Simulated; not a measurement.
Cu3Ge under changes of volume

One of the cells (13.328 Å³/atom); the others are scaled copies at fixed shape and fractional positions:

```
Ge Cu
1.0
     2.72837    0.00000    0.00000
    -1.36419    2.36284    0.00000
     0.00000    0.00000    8.26948
Ge Cu
1 3
Direct
  0.00000 0.00000 0.00000
  0.66667 0.33333 0.25769
  0.66667 0.33333 0.74231
  0.00000 0.00000 0.50000
```

The cell comes from a database or a generator and needn't be the stable form of this composition.

| Item | Value |
| --- | --- |
| Program | unnamed code |
| Functional | r2SCAN |
| Potentials or basis | built-in PAW |
| Cutoff | 500 eV (not typed: the program's choice for these potentials) |
| k mesh | 11 × 11 × 4 |
| Occupations | fermi-dirac, width 0.05 eV |
| Spin | no spin polarisation |

```csv
volume (Å³/atom),energy over the lowest point (meV/atom),pressure (GPa),largest force (eV/Å)
12.528,4.14,4.0,0.044
12.795,0.00,1.0,0.019
13.061,?,?,?
13.328,5.24,-4.0,0.025
13.594,13.62,-6.1,0.043
13.861,25.26,-7.9,0.059
14.127,39.79,-9.5,0.074
```

Task: What does the run at 13.061 Å³/atom give?

Result: Energy over the lowest point 0.54 meV/atom; pressure -1.6 GPa; largest force 0.004 eV/Å.

Worked out: A Birch-Murnaghan fit of order 3 (a polynomial in V^(-2/3)) to the other rows has its minimum at 12.89 Å³/atom with B0 = V·E''(V) = 130 GPa and B' = 4.8 at fixed shape and positions, which overstates the stiffness. It gives 0.54 meV/atom at 13.061 Å³/atom, against the run's 0.54, and -dE/dV = -1.6 GPa, against -1.6.

Energies are extrapolated to zero smearing.

Caveats: the PAW data sets come from PBE, with cores solved anew for the run's functional, which leaves a small shift of forces and pressure.

Timing: 7 timed runs behind this (r2SCAN single point; inputs of 4 atoms) needed 5.3 to 8.1 s of wall time each (median 6.7 s), on 2 threads of Intel Xeon 6975P-C (Granite Rapids). Launch command: `dft run input.yaml --threads 2 --pin off --max-ram 5632MiB --backend cpu --events-out ev --progress --plain --runs-dir out`. The hosts were shared, and the program was a development build.
